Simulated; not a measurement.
## LaTe$_{2}$, one cell by several methods

```
La Te
1.0
     4.55600    0.00000    0.00000
     0.00000    4.55600    0.00000
     0.00000    0.00000    9.17600
La Te
2 4
Cartesian
  2.2780 0.0000 2.5234
  0.0000 2.2780 6.6526
  0.0000 0.0000 0.0000
  2.2780 2.2780 0.0000
  2.2780 0.0000 5.8543
  0.0000 2.2780 3.3217
```

Atoms are numbered in the order listed.

The cell is COD entry 9008337, as deposited and not checked against the literature; nothing was relaxed.

Spin–orbit coupling is left out, though it moves levels of the heavy atoms by tenths of an eV or more.

Levels of theory: DFT, PBE, PAW with the program's default frozen-core files, scalar-relativistic; DFT, PBE, all-electron PAW with datasets made for the crystal, scalar-relativistic; DFT, PBE, all-electron LAPW, scalar-relativistic.

For PAW: a Γ-centred 6×6×3 k mesh, Fermi–Dirac smearing of 0.05 eV, cutoff 420 eV, no spin polarisation. The crystal-made all-electron datasets (AE datasets) take a cutoff of 260 eV at this cell. LAPW targets a basis error of 1 meV/atom. The runs share mesh, smearing and spin set-up. Plane-wave (PAW) pressures include the program's estimate of the Pulay term.

Stress and pressure are positive in compression.

Levels count from the Fermi level.

```csv
quantity,PAW,AE datasets,LAPW
pressure (GPa),0.86,0.88,0.88
"force on La1, z (eV/Å)",-0.054,-0.055,-0.055
"force on Te5, z (eV/Å)",-0.144,-0.144,-0.144
highest filled level at M (eV),-1.732,-1.733,-1.733
lowest empty level at M (eV),1.281,1.285,1.285
highest filled level at X (eV),-1.732,-1.734,-1.734
lowest empty level at X (eV),1.341,1.347,1.347
highest filled level at Γ (eV),-0.217,-0.219,-0.219
lowest empty level at Γ (eV),0.667,0.667,0.667
```

PAW's pressure differs from the LAPW value by -0.02 GPa.

Timing: 3 timed runs behind this (inputs of 6 atoms) took 28 to 72 s of wall time each, on 2 threads (processor not recorded). The program was a development build.
